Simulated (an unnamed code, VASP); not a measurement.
GaP: VASP beside the unnamed code

```
CELL_PARAMETERS angstrom
3.84172 0.00000 0.00000
-1.92086 3.32703 0.00000
0.00000 0.00000 6.33293
ATOMIC_POSITIONS crystal
Ga 0.66667 0.33333 0.50005
Ga 0.33333 0.66667 0.00005
P 0.66667 0.33333 0.87395
P 0.32716 0.68154 0.36542
```

Change from the starting cell: one atom moved.

Alike in both runs: task single point; functional PBE; k mesh 9 × 9 × 4; occupations gaussian, width 0.02 eV; no spin polarisation.

|  | VASP | unnamed code |
| --- | --- | --- |
| version | VASP 6.6.1 | unnamed code |
| potentials or method | VASP PAW PBE potentials, release 64 (Ga_d, P) | scalar-relativistic, plane waves, PAW |
| plane-wave cutoff (eV) | 520 | 420 |
| valence electrons in the cell | 36 | 36 |

The unnamed code gave:

| Item | Value |
| --- | --- |
| gap on the k mesh at the Fermi level (eV) | 1.31 |
| least direct gap on the mesh (eV) | 1.31 |
| pressure (GPa) | 2.6 |
| largest component of the traceless stress (GPa) | 1.15 |
| rms of the force components (eV/Å) | 0.338 |

Question: Estimate VASP's values.

Answer: gap on the k mesh at the Fermi level (eV): 1.31; least direct gap on the mesh (eV): 1.31; pressure (GPa): 2.6; largest component of the traceless stress (GPa): 1.13; rms of the force components (eV/Å): 0.336.

Atom by atom the forces differ by 0.002 eV/Å (rms over components).

Caveats: an odd mesh through Γ misses points on the zone boundary, where band edges often lie.

Run times:

- unnamed code: 13 s of wall time on 1 thread (processor not recorded), started by `dft run input.yaml --threads 1 --pin off --max-ram 1331MiB --backend cpu --events-out ev --progress --plain --runs-dir out`.

Each run was timed once on a shared host, so it is rough. A time includes anything else that the run computed. The unnamed code was a development build.
